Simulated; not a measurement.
All cells below were computed with r2SCAN (plane-wave PAW, no spin polarisation, atoms fixed as given).

**Question.** Rank them by the largest force on an atom, smallest first.
A.
Mg (500 eV, 12×12×7 mesh on the cell that ran, as a rule the primitive one, fermi-dirac 0.1 eV)
```
Mg
1.0
     1.62325    2.81155    0.00000
    -1.62325    2.81155    0.00000
     0.00000    0.00000    5.27131
Mg
2
Direct
  0.33333 0.33333 0.25000
  0.66667 0.66667 0.75000
```
B.
Lu3Cd3Ga2Si (500 eV, 6×6×8 mesh on the cell that ran, as a rule the primitive one, fermi-dirac 0.1 eV)
```
Lu Si Ga Cd
1.0
     3.58446    6.20847    0.00000
    -3.58446    6.20847    0.00000
     0.00000    0.00000    4.37495
Lu Si Ga Cd
3 1 2 3
Direct
  0.56600 0.43400 0.50000
  0.43400 0.00000 0.50000
  0.00000 0.56600 0.50000
  0.00000 0.00000 0.50000
  0.33330 0.33340 0.00000
  0.66670 0.66660 0.00000
  0.24900 0.75100 0.00000
  0.75100 0.00000 0.00000
  0.00000 0.24900 0.00000
```
C.
CdGe (500 eV, 5×5×5 mesh on the cell that ran, as a rule the primitive one, fermi-dirac 0.0209 eV)
```
CELL_PARAMETERS angstrom
-0.06243 2.82578 2.86065
2.85818 -0.07427 2.87249
2.82796 2.80740 -0.04405
ATOMIC_POSITIONS crystal
Cd 0.04445 0.99655 0.00162
Ge 0.23605 0.30010 0.24928
```

**Answer.** A (0.00 eV/Å), B (0.61 eV/Å), C (1.48 eV/Å).

Origins: Lu3Cd3Ga2Si, a known structure type with other elements, at an estimated volume; Mg, a database entry at a rescaled volume; CdGe, a known structure type with other elements, at an estimated volume. Caveats for one or more cells: the k mesh is coarse if the cell is a metal.

Timing: 3 timed runs behind this (inputs of 2 to 9 atoms) took 14 s to 5.4 min of wall time each, on one thread (processor not recorded). The program was a development build.
